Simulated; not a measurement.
## Straining TaP

Computed with DFT PBEsol, scalar-relativistic, plane waves, PAW. (420 eV cutoff, 15×15×12 k-mesh, Gaussian smearing of 0.10 eV, no spin polarisation)

Starting point, cell and atoms relaxed:

```xyz
2
Lattice="3.2821 0.0000 0.0000 -1.6411 2.8424 0.0000 0.0000 0.0000 3.3168" Properties=species:S:1:pos:R:3 pbc="T T T"
Ta    1.6411    0.9475    0.0000
P     0.0000    0.0000    1.6584
```

Deformation: biaxial strain in the a-b plane, with the length and tilt of c and the atoms relaxed, all within the symmetry that the strain leaves. Energies are extrapolated to zero smearing.

Spin–orbit coupling is left out, which can shift energies with elements as heavy as these.

| strain (%) | ΔE (meV/atom) | a (Å) | b (Å) | c (Å) |
| --- | --- | --- | --- | --- |
| -3.0 | 28.8 | 3.184 | 3.184 | 3.393 |
| -2.0 | 12.4 | 3.216 | 3.216 | 3.367 |
| -1.0 | 2.9 | 3.249 | 3.249 | 3.342 |
| +0.0 | 0.0 | 3.282 | 3.282 | 3.317 |
| +1.0 | 2.9 | 3.315 | 3.315 | 3.292 |
| +2.0 | 11.7 | 3.348 | 3.348 | 3.269 |
| +3.0 | 26.0 | 3.381 | 3.381 | 3.246 |

What stiffness (1/V) d²E/dε² at zero strain does a cubic fit over all points give?

A cubic fit gives (1/V) d²E/dε² = 631 GPa at zero strain (twice the biaxial modulus).

How does the free axis c answer a small strain?

Between the innermost points its strain is -0.75 times the applied one.

Wall time of the runs with 2 atoms in the input, where recorded: PBEsol single point, 7.3 s; PBEsol cell relaxation (6 runs), 37 to 40 s each. They ran on one thread (processor not recorded). This isn't a like-for-like benchmark. The program was a development build.
